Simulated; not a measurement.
# BW: competing structures

Computed with DFT r2SCAN, scalar-relativistic, plane waves, PAW. Settings: cutoff 500 eV, Γ-centred meshes no coarser than 0.19 Å⁻¹ for metals and 0.3 Å⁻¹ for insulators (2π included), Gaussian smearing.

These are static lattice energies at zero pressure. Only the structures computed here compete, so a lower one can exist. For metals, differences of a few meV/atom aren't resolved. Spin–orbit coupling is left out. No run is spin-polarised.

| # | started from | space group | atoms | V (Å³/atom) | ΔE (meV/atom) | gap on mesh (eV) |
| --- | --- | --- | --- | --- | --- | --- |
| 1 | database cell | I4_1/amd (No. 141) | 8 | 10.3 | 0 | 0.00 |
| 2 | database cell | Cmcm (No. 63) | 4 | 10.3 | 15 | 0.00 |
| 3 | rock salt type | Fm-3m (No. 225) | 2 | 11.0 | 249 | 0.00 |
| 4 | zinc blende type | F-43m (No. 216) | 2 | 14.1 | 1299 | 0.00 |

The lowest structure: Space group I4_1/amd (No. 141), tetragonal, a = 3.129 Å, c = 16.896 Å. B has 2 B at 1.89 Å, 6 W at 2.32–2.34 Å and 1 W at 2.48 Å; W has 6 B at 2.32–2.34 Å and 1 B at 2.48 Å. Its energy against the elements is -0.38 eV/atom. Energies over the elements count from the lowest elemental structures computed at the same level, with no empirical corrections.

```
B W
1.0
    -1.56445    1.56445    8.44787
     1.56445   -1.56445    8.44787
     1.56445    1.56445   -8.44787
B W
4 4
Direct
  0.34378 0.34378 0.00000
  0.09378 0.59378 0.50000
  0.40622 0.90622 0.50000
  0.65622 0.65622 0.00000
  0.19693 0.19693 0.00000
  0.94693 0.44693 0.50000
  0.55307 0.05307 0.50000
  0.80307 0.80307 0.00000
```

The second: Space group Cmcm (No. 63), orthorhombic, a = 3.162 Å, b = 8.455 Å, c = 3.096 Å. B is coordinated by 2 B at 1.86 Å; around W lie 7 B at 2.32–2.49 Å.

Run times: 9 of the runs behind this needed 1.6 s to 4.7 min of wall time each (median 60 s), on 1 to 8 threads of various Arm Neoverse and Intel Xeon processors (where recorded). Launch command of the longest: `dft run input.yaml --threads 1 --pin off --max-ram 2560MiB --backend cpu --events-out ev --progress --plain --runs-dir out`. Some hosts were shared, and the program was a development build.
